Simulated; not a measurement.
**What moves the field gradients of PbSeO₄?**

Cell of run 1: an entry of the Crystallography Open Database (COD), its atoms then relaxed with PBE in this cell.

Space group Pnma (No. 62); a = 8.5920, b = 5.6300, c = 7.1290 Å.

```
site  Wyckoff  site symmetry       x       y       z
  Pb       4c            .m.  0.1890  0.2500  0.1782
  Se       4c            .m.  0.0623  0.2500  0.6824
  O9       4c            .m.  0.8898  0.2500  0.5807
 O13       4c            .m.  0.2113  0.2500  0.5332
 O17       8d              1  0.0776  0.0077  0.8167
```

One atom of each set is listed.

All runs are DFT with the program (plane waves and PAW, scalar-relativistic unless spin–orbit coupling is named, Γ-centred meshes, Fermi–Dirac smearing where given) in this cell.

Run 1: PBE, atoms relaxed; 420 eV, 3×4×4 k-points, smearing 0.02 eV.
Run 2: r2SCAN, at the relaxed atoms; 500 eV, 3×4×4 k-points, smearing 0.02 eV.
Run 3: PBEsol, at the relaxed atoms; 420 eV, 3×4×4 k-points, smearing 0.02 eV.

```csv
run,Pb V_zz (η),O9 V_zz (η),O13 V_zz (η),O17 V_zz (η)
1,11.58 (0.56),17.50 (0.05),16.65 (0.16),16.10 (0.07)
2,11.36 (0.52),18.01 (0.05),17.31 (0.15),16.79 (0.06)
3,?,?,?,?
```

V_zz in 10²¹ V/m²; 4 of the 5 sets of like atoms are followed.

Task: Estimate the row of run 3.

Result: Pb: 11.63 (0.55); O9: 17.19 (0.05); O13: 16.32 (0.16); O17: 15.76 (0.07). It lies nearest to run 1, from whose tensors on these sites it differs by 0.34 at most (largest principal value of the difference, on O17).

Leaving out spin–orbit coupling shifts gradients on Pb by a few per cent, and by more where contributions nearly cancel. The database positions were far from equilibrium, so the relaxed structure may not be the compound's real one. In run 2 the atoms aren't at the calculated equilibrium (largest force 0.72 eV/Å).

Cost: 3 timed runs behind this (inputs of 24 atoms) took 81 s to 6.1 min of wall time each, on one thread of Arm Neoverse V1. Launch command: `dft run input.yaml --threads 1 --pin off --max-ram 3072MiB --backend cpu --events-out ev --progress --plain --runs-dir out`. The hosts were shared, so the times are rough. The program was a development build.
